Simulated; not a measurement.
# TaRu (Cmmm): notebook

One crystal, TaRu, is run at these levels: LDA, PBE; tasks: elastic constants, phonons.

All numbers are computed with an electronic-structure code; they aren't measurements. Logs are shortened: lines on timing, memory, paths and dates and some standing lists are left out, and cuts for length are marked.

**1. The structure**

The structure is orthorhombic, space group Cmmm (No. 65). Conventional cell: a = 3.308 Å, b = 4.683 Å, c = 4.162 Å, α = 90.00°, β = 90.00°, γ = 90.00°. Around Ta (site symmetry mmm) lie 4 Ru at 2.66 Å and 4 Ta at 2.87 Å. Ru (site symmetry mmm) has 4 Ta at 2.66 Å and 4 Ru at 2.87 Å as nearest neighbours.

The cell comes from a database or a generator and needn't be the stable form of this composition.

**2. Elastic constants, LDA**

input.yaml reads:

```yaml
crystal:
  lattice:
    - [1.654122, -2.341613, 0.0]
    - [1.654122, 2.341613, 0.0]
    - [0.0, 0.0, 4.162423]
  atoms:
    - { symbol: Ta, position: [0.5, 0.5, 0.5] }
    - { symbol: Ru, position: [0.0, 0.0, 0.0] }
hamiltonian:
  xc: lda
  pseudopotentials: { kind: paw }
kpoints:
  mp_grid: { grid: [7, 7, 5] }
scf:
  occupations: { method: fermi_dirac, width: 0.05 }
output:
  forces: true
  stress: true
elastic:
  mode: clamped_ion
  stencil: two_point
```

Potentials or basis: built-in PAW.

On the command line:

```
dft run input.yaml --threads 2 --pin off --max-ram 5632MiB --backend cpu --events-out ev --progress --plain --runs-dir out
```

Standard output:

```text
Warning: RAYON_NUM_THREADS=2 ignored (pool sized by the plan → 2); use --threads N
Engine: dft, x86_64-unknown-linux-gnu
Pseudopotentials: kind: paw
Pseudopotential: Ta, paw, valence charge 13, recommended cutoff 420 eV (normal), Ta.paw
Pseudopotential: Ru, paw, valence charge 16, recommended cutoff 420 eV (normal), Ru.paw
Functional definition: SPW92
  exchange = slater_x
  correlation = pw_c
Crystal: 2 atoms, lattice volume = 32.245 Å³
Basis set: ecut = 420 eV, 627 PW (Γ)
Bands: 19, of which v1, the nominal top of the filled ones, is band 15 counted from 1 (14 counted from 0)
Symmetry: 8 space group operations
Space group: Cmmm (ITA 65), of the structure as read, at distance tolerance 3.2e-5 Å
k-points: 48 of 245
Non-local potential: Ta, projectors of the file, l = 0: 3, l = 1: 2, l = 2: 2, l = 3: 1
Non-local potential: Ru, projectors of the file, l = 0: 3, l = 1: 2, l = 2: 2, l = 3: 1
PAW form: soft (Blöchl's): semilocal exchange-correlation on the pseudo side does not see the compensation charge
PAW frozen core: Ta, regenerated for the run's functional, and the local potential with it (the file was generated under x = pbe(κ = 0.804, μ = 0.2195149727645171), c = pbe(β = 0.06672455060314922))
PAW frozen core: Ru, regenerated for the run's functional, and the local potential with it (the file was generated under x = pbe(κ = 0.804, μ = 0.2195149727645171), c = pbe(β = 0.06672455060314922))
PAW one-centre angular grid: Ta, 590 points (default); XC on 64 Gauss nodes
PAW one-centre angular grid: Ru, 590 points (default); XC on 64 Gauss nodes
Initial density: superposition of atomic densities (neutral atoms: chi_scale 0, normalization atom), corrected by the library's trained network
Initial wavefunctions: pseudopotential atomic-orbital guess
Functional: x = slater, c = lda
SCF iter   1: F=—  HF=-15441.039149 eV  |F-HF|=—  |Δ(HF+E_count)|=         —  Δρ=1.75e-2  dr2=1.88e-1  ethr=1.77e-3  ⟨swp⟩=5.5  Hψ=3910  notcnv=0
preconditioner: auto → none  [metal: Δε(μ)=0.022 eV  Ē_g=5.391 eV  σ=0.050 eV  W_gap=0.11  n_scr=6 (ndim 8)  ℏωp=23.6 eV  f_vac=0.000  D(μ)=3.33/eV (n_scr^D=40)  sad-step TF]
SCF iter   2: F=—  HF=-15441.033424 eV  |F-HF|=—  |Δ(HF+E_count)|=   5.73e-3  Δρ=1.27e-2  dr2=1.17e-1  ethr=6.48e-4  ⟨swp⟩=1.0  Hψ=1298  notcnv=0
SCF iter   3: F=—  HF=-15441.022790 eV  |F-HF|=—  |Δ(HF+E_count)|=   1.06e-2  Δρ=3.48e-3  dr2=4.82e-3  ethr=4.02e-4  ⟨swp⟩=1.7  Hψ=977  notcnv=0
SCF iter   4: F=—  HF=-15441.022219 eV  |F-HF|=—  |Δ(HF+E_count)|=   5.71e-4  Δρ=1.15e-3  dr2=1.47e-4  ethr=1.66e-5  ⟨swp⟩=1.8  Hψ=1150  notcnv=0
SCF iter   5: F=—  HF=-15441.022187 eV  |F-HF|=—  |Δ(HF+E_count)|=   3.19e-5  Δρ=1.19e-4  dr2=2.16e-6  ethr=5.08e-7  ⟨swp⟩=2.2  Hψ=1566  notcnv=0
SCF iter   6: F=—  HF=-15441.022188 eV  |F-HF|=—  |Δ(HF+E_count)|=   9.65e-7  Δρ=2.93e-5  dr2=3.27e-7  ethr=7.45e-9  ⟨swp⟩=2.0  Hψ=1544  notcnv=0
SCF iter   7: F=—  HF=-15441.022188 eV  |F-HF|=—  |Δ(HF+E_count)|=   8.81e-8  Δρ=6.94e-6  dr2=4.42e-9  ethr=1.13e-9  ⟨swp⟩=2.0  Hψ=1373  notcnv=0
SCF iter   8: F=—  HF=-15441.022188 eV  |F-HF|=—  |Δ(HF+E_count)|=   1.02e-9  Δρ=1.34e-6  dr2=3.89e-10  ethr=1.52e-11  ⟨swp⟩=2.4  Hψ=1567  notcnv=0
SCF iter   9: F=—  HF=-15441.022188 eV  |F-HF|=—  |Δ(HF+E_count)|=  2.36e-11  Δρ=1.26e-7  dr2=1.72e-12  ethr=1.34e-12  ⟨swp⟩=1.8  Hψ=1056  notcnv=0
SCF iter  10: F=-15441.022188 eV  HF=-15441.022188 eV  |F-HF|=0.00e0  |Δ(HF+E_count)|=  3.64e-12  Δρ=1.46e-8  dr2=6.94e-14  ethr=1.00e-12  ⟨swp⟩=5.2  Hψ=3467  notcnv=0
SCF 1 converged in 10 iterations: F = -15441.022188 eV  dr2 = 6.94e-14
Crystal: 2 atoms, lattice volume = 32.180 Å³
Initial density: handed on by an earlier stage of this run
Initial wavefunctions: those handed on with the density
iter 1 solved again at ethr=2.97e-6 eV; its pass at ethr=3.10e-3 eV (dr2=8.61e-4 eV) is discarded
SCF iter   1: F=—  HF=-15441.026993 eV  |F-HF|=—  |Δ(HF+E_count)|=         —  Δρ=1.13e-3  dr2=8.32e-4  ethr=2.97e-6  ⟨swp⟩=2.4  Hψ=4730  notcnv=0  defer=4
preconditioner: auto → none  [metal: Δε(μ)=0.006 eV  Ē_g=5.451 eV  σ=0.050 eV  W_gap=0.03  n_scr=6 (ndim 8)  ℏωp=23.6 eV  f_vac=0.000  D(μ)=3.19/eV (n_scr^D=40)]
SCF iter   2: F=—  HF=-15441.026923 eV  |F-HF|=—  |Δ(HF+E_count)|=   7.01e-5  Δρ=3.50e-4  dr2=6.27e-5  ethr=2.87e-6  ⟨swp⟩=1.0  Hψ=908  notcnv=0  defer=4
SCF iter   3: F=—  HF=-15441.026914 eV  |F-HF|=—  |Δ(HF+E_count)|=   8.88e-6  Δρ=1.39e-4  dr2=1.44e-5  ethr=2.16e-7  ⟨swp⟩=1.0  Hψ=910  notcnv=0  defer=4
SCF iter   4: F=—  HF=-15441.026914 eV  |F-HF|=—  |Δ(HF+E_count)|=   7.95e-7  Δρ=3.32e-5  dr2=1.52e-7  ethr=4.97e-8  ⟨swp⟩=1.3  Hψ=922  notcnv=0  defer=4
SCF iter   5: F=—  HF=-15441.026914 eV  |F-HF|=—  |Δ(HF+E_count)|=   3.33e-7  Δρ=6.53e-6  dr2=1.92e-8  ethr=5.23e-10  ⟨swp⟩=2.7  Hψ=1590  notcnv=0  defer=4
SCF iter   6: F=—  HF=-15441.026914 eV  |F-HF|=—  |Δ(HF+E_count)|=   5.05e-9  Δρ=1.82e-6  dr2=1.37e-9  ethr=6.62e-11  ⟨swp⟩=2.6  Hψ=1319  notcnv=0  defer=4
SCF iter   7: F=—  HF=-15441.026914 eV  |F-HF|=—  |Δ(HF+E_count)|=  3.58e-10  Δρ=3.58e-7  dr2=3.17e-11  ethr=4.73e-12  ⟨swp⟩=2.2  Hψ=1363  notcnv=0  defer=4
SCF iter   8: F=—  HF=-15441.026914 eV  |F-HF|=—  |Δ(HF+E_count)|=  1.46e-11  Δρ=7.16e-8  dr2=5.21e-13  ethr=1.09e-13 (applied; sched 1.00e-12)  ⟨swp⟩=2.0  Hψ=1474  notcnv=0  defer=4
SCF iter   9: F=-15441.026914 eV  HF=-15441.026914 eV  |F-HF|=3.64e-12  |Δ(HF+E_count)|=  3.64e-12  Δρ=6.83e-9  dr2=5.62e-15  ethr=1.00e-12  ⟨swp⟩=4.0  Hψ=3206  notcnv=0
SCF 2 converged in 9 iterations: F = -15441.026914 eV  dr2 = 5.62e-15
Crystal: 2 atoms, lattice volume = 32.309 Å³
iter 1 solved again at ethr=3.86e-10 eV; its pass at ethr=3.10e-3 eV (dr2=1.12e-7 eV) is discarded
SCF iter   1: F=—  HF=-15441.017256 eV  |F-HF|=—  |Δ(HF+E_count)|=         —  Δρ=1.07e-4  dr2=1.14e-7  ethr=3.86e-10  ⟨swp⟩=1.9  Hψ=4542  notcnv=0  defer=4
[... 66 lines left out ...]
SCF iter   5: F=-15441.022168 eV  HF=-15441.022168 eV  |F-HF|=9.09e-12  |Δ(HF+E_count)|=  5.46e-12  Δρ=1.02e-8  dr2=5.50e-15  ethr=1.00e-12  ⟨swp⟩=4.0  Hψ=4734  notcnv=0
[... 23 lines left out ...]
SCF iter   2: F=—  HF=-15441.022161 eV  |F-HF|=—  |Δ(HF+E_count)|=   4.26e-6  Δρ=7.12e-5  dr2=5.66e-7  ethr=4.44e-8  ⟨swp⟩=2.3  Hψ=2168  notcnv=0  defer=6
SCF iter   3: F=—  HF=-15441.022161 eV  |F-HF|=—  |Δ(HF+E_count)|=   4.51e-7  Δρ=2.37e-5  dr2=5.11e-8  ethr=1.95e-9  ⟨swp⟩=1.2  Hψ=1528  notcnv=0  defer=6
SCF iter   4: F=—  HF=-15441.022161 eV  |F-HF|=—  |Δ(HF+E_count)|=   4.31e-9  Δρ=2.10e-6  dr2=4.67e-10  ethr=1.76e-10  ⟨swp⟩=1.2  Hψ=1507  notcnv=0  defer=6
SCF iter   5: F=—  HF=-15441.022161 eV  |F-HF|=—  |Δ(HF+E_count)|=  1.18e-10  Δρ=4.41e-7  dr2=1.83e-11  ethr=1.61e-12  ⟨swp⟩=2.1  Hψ=2479  notcnv=0  defer=6
SCF iter   6: F=—  HF=-15441.022161 eV  |F-HF|=—  |Δ(HF+E_count)|=  3.64e-12  Δρ=1.03e-7  dr2=2.77e-12  ethr=6.32e-14 (applied; sched 1.00e-12)  ⟨swp⟩=2.4  Hψ=2239  notcnv=0  defer=6
SCF iter   7: F=-15441.022161 eV  HF=-15441.022161 eV  |F-HF|=1.82e-12  |Δ(HF+E_count)|=  1.82e-12  Δρ=2.43e-8  dr2=9.58e-14  ethr=1.00e-12  ⟨swp⟩=3.0  Hψ=6169  notcnv=0
SCF 12 converged in 7 iterations: F = -15441.022161 eV  dr2 = 9.58e-14
iter 1 solved again at ethr=4.23e-11 eV; its pass at ethr=3.10e-3 eV (dr2=1.23e-8 eV) is discarded
SCF iter   1: F=—  HF=-15441.022160 eV  |F-HF|=—  |Δ(HF+E_count)|=         —  Δρ=3.93e-5  dr2=1.23e-8  ethr=4.23e-11  ⟨swp⟩=2.3  Hψ=7186  notcnv=0  defer=6
preconditioner: auto → none  [metal: Δε(μ)=0.009 eV  Ē_g=5.440 eV  σ=0.050 eV  W_gap=0.04  n_scr=6 (ndim 8)  ℏωp=23.6 eV  f_vac=0.000  D(μ)=3.14/eV (n_scr^D=40)]
SCF iter   2: F=—  HF=-15441.022161 eV  |F-HF|=—  |Δ(HF+E_count)|=   1.54e-7  Δρ=1.96e-5  dr2=2.80e-9  ethr=4.23e-11  ⟨swp⟩=1.0  Hψ=1419  notcnv=0  defer=6
SCF iter   3: F=—  HF=-15441.022161 eV  |F-HF|=—  |Δ(HF+E_count)|=   5.13e-8  Δρ=1.08e-6  dr2=2.01e-10  ethr=9.66e-12  ⟨swp⟩=1.0  Hψ=1419  notcnv=0  defer=6
SCF iter   4: F=—  HF=-15441.022161 eV  |F-HF|=—  |Δ(HF+E_count)|=  2.73e-11  Δρ=9.29e-8  dr2=5.98e-13  ethr=6.94e-13 (applied; sched 1.00e-12)  ⟨swp⟩=2.1  Hψ=2163  notcnv=0  defer=6
SCF iter   5: F=-15441.022161 eV  HF=-15441.022161 eV  |F-HF|=0.00e0  |Δ(HF+E_count)|=    0.00e0  Δρ=1.54e-8  dr2=3.78e-14  ethr=1.00e-12  ⟨swp⟩=4.3  Hψ=5061  notcnv=0
SCF 13 converged in 5 iterations: F = -15441.022161 eV  dr2 = 3.78e-14
SCF converged after 10 iterations
Free energy (F): -15441.022188 eV
Harris-Foulkes:  -15441.022188 eV  (|F-HF|=0.00e0)
Internal energy: -15440.997388 eV  (E = F + TS)
E sigma→0 (E₀):  -15441.009788 eV
Entropy (-TS):   -0.024800 eV (-12.400 meV/atom)
Fermi energy:    20.225643 eV
--- Per-component energies (eV) ---
  E_band       = -193.614445
  E_kinetic    = 879.545635
  E_local      = -1981.901071  (includes V_loc(G=0)·N_el)
  E_nonlocal   = 369.309482
  E_hartree    = 662.336849
  E_xc         = -405.756673
  E_vxc        = -442.169070  (∫ρ·V_xc dr)
  E_paw        = -11490.388506  (= ΣΔE_a)
  E_vpaw       = -343.073035  (= ΣTr[D̂ρ^β])
  E_aug_tail   = -0.000081  (compensation charges beyond the density's cutoff)
  E_ewald      = -3474.973610
  E_core_change = 0.830588  (= ΣΔE_core)
  E_smearing   = -0.024800  (= −TS)
  E_closure    = 0.000000  (closes the sum)
  Σ components = -15441.022188   (vs F -15441.022188, Δ=0.00e0)
--- Forces (eV/Å), atoms counted from 1 ---
  atom   1  Ta    -0.00000000    -0.00000000     0.00000000
  atom   2  Ru     0.00000000     0.00000000     0.00000000
  max |Σ_I F_I| component: 7.25e-30 eV/Å
--- Stress (GPa, compression-positive) ---
      -11.996102       0.000000       0.000000
        0.000000     -13.784216      -0.000000
        0.000000      -0.000000     -15.383242
  P = ⅓ Tr σ = -13.7212 GPa (-137.212 kbar)
--- Band table (eV; the first three rows and the last of 48) ---
  k-point 0: bands = ["-52.2933", "-47.6557", "-22.4627", "-22.2309", "-22.0754", "-14.2190", "-13.8043", "-13.6411", "12.0324", "14.7762", "16.5756", "17.5519", "18.6062", "19.8791", "19.8804", "21.1912", "22.7493", "23.6857", "23.8677"]
  k-point 1: bands = ["-52.2928", "-47.6567", "-22.4524", "-22.2295", "-22.0754", "-14.2478", "-13.8108", "-13.6408", "12.5231", "14.9764", "16.7470", "17.9727", "18.7601", "19.5675", "19.8241", "20.2180", "22.0600", "23.3224", "23.6963"]
  k-point 2: bands = ["-52.2918", "-47.6584", "-22.4356", "-22.2271", "-22.0753", "-14.2943", "-13.8212", "-13.6404", "13.7083", "15.1370", "17.1231", "18.5809", "18.9591", "18.9773", "19.3333", "19.7358", "20.6344", "22.8091", "22.9360"]
  k-point 47: bands = ["-52.2426", "-47.5650", "-22.4274", "-22.3777", "-22.3748", "-14.5748", "-14.2055", "-14.1275", "16.0553", "16.2962", "16.3470", "17.6568", "17.8299", "19.4728", "20.5850", "21.5000", "22.1861", "25.5626", "25.8081"]
--- Elastic constants: 6 strain directions × 2 members + reference (group order 8) ---
  dense FFT box of the reference and of every strained cell: 20×20×30
  strains applied: 11, 22, 33, 23, 13, 12; error gains: componentwise 1.00 (the most a stress slope's error grows in a printed constant), spectral 1.00 (1 for all six strains in a standard setting)
  C = ∂σ_k/∂η_j (tension-positive GPa; Voigt order 11 22 33 23 13 12):
       250.189    156.280    274.234      0.000      0.000      0.000
       154.491    276.425    119.472      0.000      0.000      0.000
       270.896    117.878    318.387     -0.000     -0.000     -0.000
        -0.000      0.000      0.000     55.035     -0.000      0.000
         0.000      0.000     -0.000      0.000     92.572      0.000
         0.000     -0.000     -0.000      0.000      0.000     76.892
  reference stress σ⁰ (GPa):     11.996     13.784     15.383      0.000     -0.000     -0.000
  C* (energy form; C + prestress term) asymmetry max|C*_kj − C*_jk| = 4.836e-2 GPa — a small one proves nothing (zero by symmetry where the batch's group is 432, −43m or m−3m); a large one is finite-difference/SCF noise where every solve meets its electron count
  moduli (Voigt/Reuss/Hill, GPa): K = 215.36/206.79/211.08   G = 64.79/6.21/35.50   E = 100.85   ν = 0.420
  mechanically stable: yes (min eigenvalue of sym C = 2.66 GPa)
  strain η (Voigt 11):  stress-route row diagonal C_11 = 250.19 GPa, energy-path curvature d²(F+E_count+ΔE)/dδ²/Ω₀ = 250.20 GPa
         δ    σ_11 (GPa)             F (eV)   n_scf  n_hpsi   n_pw
    -2.000e-3      11.4937      -15441.0269139       9   17044    642
     2.000e-3      12.4945      -15441.0172576       6   13117    646
  strain η (Voigt 22):  stress-route row diagonal C_22 = 276.43 GPa, energy-path curvature d²(F+E_count+ΔE)/dδ²/Ω₀ = 276.53 GPa
         δ    σ_22 (GPa)             F (eV)   n_scf  n_hpsi   n_pw
    -2.000e-3      13.2348      -15441.0276246       9   17050    644
     2.000e-3      14.3405      -15441.0165287       6   13380    646
  strain η (Voigt 33):  stress-route row diagonal C_33 = 318.39 GPa, energy-path curvature d²(F+E_count+ΔE)/dδ²/Ω₀ = 318.34 GPa
         δ    σ_33 (GPa)             F (eV)   n_scf  n_hpsi   n_pw
    -2.000e-3      14.7385      -15441.0282459       9   16164    641
     2.000e-3      16.0120      -15441.0158674       6   13076    646
  strain η (Voigt 23):  stress-route row diagonal C_44 = 55.03 GPa, energy-path curvature d²(F+E_count+ΔE)/dδ²/Ω₀ = 47.71 GPa
         δ    σ_23 (GPa)             F (eV)   n_scf  n_hpsi   n_pw
    -2.000e-3      -0.1101      -15441.0221680       7   22934    646
     2.000e-3       0.1101      -15441.0221680       5   18703    646
  strain η (Voigt 13):  stress-route row diagonal C_55 = 92.57 GPa, energy-path curvature d²(F+E_count+ΔE)/dδ²/Ω₀ = 85.73 GPa
         δ    σ_13 (GPa)             F (eV)   n_scf  n_hpsi   n_pw
    -2.000e-3      -0.1851      -15441.0221528       7   23624    643
     2.000e-3       0.1851      -15441.0221528       6   21861    643
  strain η (Voigt 12):  stress-route row diagonal C_66 = 76.89 GPa, energy-path curvature d²(F+E_count+ΔE)/dδ²/Ω₀ = 70.49 GPa
         δ    σ_12 (GPa)             F (eV)   n_scf  n_hpsi   n_pw
    -2.000e-3      -0.1538      -15441.0221606       7   24367    645
     2.000e-3       0.1538      -15441.0221606       5   18226    645
```

Wall time 6.7 s (2 threads of Intel Xeon 6975P-C (Granite Rapids), shared host); peak memory 0.41 GiB.

Results:

```yaml
Free_energy: -15441.0222 eV
Pressure: -13.7 GPa
Band_gap_on_the_k_mesh: none (metal or under the smearing width)
Voigt_bulk_modulus: 215 GPa
```

Elastic tensor in Voigt notation (GPa, ions clamped, in the Cartesian axes of the cell as first typed):
```
250 156 274   0   0   0
154 276 119   0   0   0
271 118 318   0   0   0
  0   0   0  55   0   0
  0   0   0   0  93   0
  0   0   0   0   0  77
```

Caveat: the cell is more than 3 GPa from zero pressure, which shifts response properties; elastic constants of metals need much finer meshes, so these are rough; the PAW data sets come from PBE, with cores solved anew for the run's functional, which leaves a small shift of forces and pressure.

**3. Phonons, PBE**

Edit input.yaml of step 2 so:

```diff
@@ -9,3 +9,3 @@
 hamiltonian:
-  xc: lda
+  xc: pbe
   pseudopotentials: { kind: paw }
@@ -15,7 +15,3 @@
   occupations: { method: fermi_dirac, width: 0.05 }
-output:
-  forces: true
-  stress: true
-elastic:
-  mode: clamped_ion
-  stencil: two_point
+phonons:
+  method: dfpt
```

Potentials or basis: built-in PAW.

On the command line:

```
dft run input.yaml --threads 2 --pin off --max-ram 5632MiB --backend cpu --events-out ev --progress --plain --runs-dir out
```

Standard output:

```text
Warning: RAYON_NUM_THREADS=2 ignored (pool sized by the plan → 2); use --threads N
zone centre: on kpoints.mp_grid the ground state, and the responses unless they are solved on pairs of k-points, stand on 48 of the mesh's 245 k-points, reduced under 8 symmetry operations, with k and −k counted as one. Each operation leaves every solved displacement unchanged or reverses it
Engine: dft, x86_64-unknown-linux-gnu
Pseudopotentials: kind: paw
Pseudopotential: Ta, paw, valence charge 13, recommended cutoff 420 eV (normal), Ta.paw
Pseudopotential: Ru, paw, valence charge 16, recommended cutoff 420 eV (normal), Ru.paw
Functional definition: PBE
  parameter kappa = 0.804
  parameter beta = 0.06672455060314922
  exchange = pbe_x(kappa = kappa, mu = beta*pi^2/3)
  correlation = pbe_c(beta = beta)
Crystal: 2 atoms, lattice volume = 32.245 Å³
[... 43 lines left out ...]
  E_ewald      = -3474.973610
  E_smearing   = -0.024207  (= −TS)
  E_closure    = 0.000000  (closes the sum)
  Σ components = -15811.184623   (vs F -15811.184623, Δ=0.00e0)
--- Band table (eV; the first three rows and the last of 48) ---
  k-point 0: bands = ["-52.0961", "-47.3390", "-22.2077", "-21.9825", "-21.8324", "-13.9100", "-13.4943", "-13.3359", "12.3714", "15.1331", "16.9375", "17.8948", "18.9563", "20.2234", "20.2527", "21.5540", "23.0328", "24.0910", "24.2875"]
  k-point 1: bands = ["-52.0955", "-47.3400", "-22.1976", "-21.9811", "-21.8324", "-13.9383", "-13.5007", "-13.3357", "12.8590", "15.3330", "17.1094", "18.3115", "19.1083", "19.9393", "20.1663", "20.5566", "22.3980", "23.7218", "24.1124"]
  k-point 2: bands = ["-52.0946", "-47.3416", "-22.1812", "-21.9788", "-21.8323", "-13.9841", "-13.5110", "-13.3353", "14.0332", "15.4939", "17.4867", "18.9129", "19.2821", "19.3459", "19.6763", "20.0767", "21.0116", "23.2090", "23.3166"]
  k-point 47: bands = ["-52.0461", "-47.2487", "-22.1806", "-22.1249", "-22.1238", "-14.2641", "-13.8929", "-13.8181", "16.3911", "16.6246", "16.6860", "17.9952", "18.1549", "19.8137", "20.9379", "21.8531", "22.5875", "25.8786", "26.1847"]
--- Phonons (Γ-DFPT): 6 representative perturbations + reference, on 48 of 245 k-points (Σ response iterations 21) ---
  k mesh reduced under 8 symmetry operations, with k and −k counted as one. Each operation leaves every solved displacement unchanged or reverses it
  ASR residual: 9.107e-4 → 0.000e0 eV/Å²; symmetrization residual: 2.653e-5 eV/Å²
  ASR residual per site (eV/Å²): 1.91e-4 9.11e-4
  Γ frequencies (cm⁻¹): 0.00 0.00 0.00 122.43 143.96 198.63
  non-analytic LO–TO correction: not included (Born effective charges unavailable; polar crystals: no LO–TO splitting at Γ)
```

Wall time 4.7 s (2 threads of Intel Xeon 6975P-C (Granite Rapids), shared host); peak memory 0.45 GiB.

Results:

```
Free energy                   : -15811.1846 eV
Band gap on the k mesh        : none (metal or under the smearing width)
Highest phonon frequency at Γ : 199 cm⁻¹
```

Phonon frequencies in cm⁻¹ (negative: imaginary):
| q point | frequencies |
| --- | --- |
| (0.000, 0.000, 0.000) | 0 0 0 122 144 199 |

Spin-orbit coupling is left out, which matters for the levels of Ta.
